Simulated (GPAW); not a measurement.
CaPd in GPAW: convergence with convergence criteria

Input of the first run (convergence criteria density=0.001 energy=0.01 eigenstates=0.0001); the others differ in this setting and in those tied to it:

The input run.py:

```python
from ase.dft.bandgap import bandgap
from ase.io import read, write
from ase.units import GPa
from gpaw import GPAW, PW

atoms = read('POSCAR')

calc = GPAW(mode=PW(600),
            xc='MGGA_X_R2SCAN+MGGA_C_R2SCAN',
            kpts={'size': (8, 8, 8), 'gamma': True},
            occupations={'name': 'fermi-dirac', 'width': 0.05},
            nbands=24,
            convergence={'density': 0.001, 'energy': 0.01, 'eigenstates': 0.0001},
            maxiter=100,
            txt='gpaw.txt')
atoms.calc = calc
energy = atoms.get_potential_energy()
forces = atoms.get_forces()
stress = atoms.get_stress()
calc.write('gs.gpw')
write('result.traj', atoms)
print(f'Energy: {energy:.6f} eV')
print('Forces (eV/A):')
print(forces.round(4))
print('Stress (GPa):', (stress / GPa).round(3))
print('Fermi level:', round(calc.get_fermi_level(), 4), 'eV')
print(f'Gap: {bandgap(calc)[0]:.4f} eV, direct: {bandgap(calc, direct=True)[0]:.4f} eV')
```

The input POSCAR:

```
CaPd
1.0
    3.5056854800      0.0000000000      0.0000000000
    0.0000000000      3.5056854800      0.0000000000
    0.0000000000      0.0000000000      3.5056854800
Pd Ca
1 1
Direct
    0.5000000000      0.5000000000      0.5000000000
    0.0000000000      0.0000000000      0.0000000000
```

Potentials or basis: GPAW PAW data sets (gpaw-data 1.2.1), pw.

Command:

```bash
$ OMP_NUM_THREADS=1 python run.py
```

The cell comes from a database or a generator and needn't be the stable form of this composition.

Hardware: 1 thread of Arm Neoverse V1, with other jobs on the host.

```csv
convergence criteria,"energy less the tightest run, at zero smearing (meV/atom)",SCF cycles,CPU time (s),peak memory (GiB)
density=0.001 energy=0.01 eigenstates=0.0001,-0.04,9,40,0.27
default,0.00,13,55,0.27
density=1e-05 energy=1e-05,0.00,14,57,0.27
density=1e-05 forces=0.0001,0.00,15,58,0.27
density=1e-06 energy=1e-06 eigenstates=1e-10,0.00,15,65,0.27
```

Against the tightest run, the energy stays within 1 meV/atom from density=0.001 energy=0.01 eigenstates=0.0001 on. The tightest run that finished is the yardstick and may itself not be fully converged.

Caveat, for the tightest run too: the PAW data sets were made with another functional, which shifts forces and pressure a little.
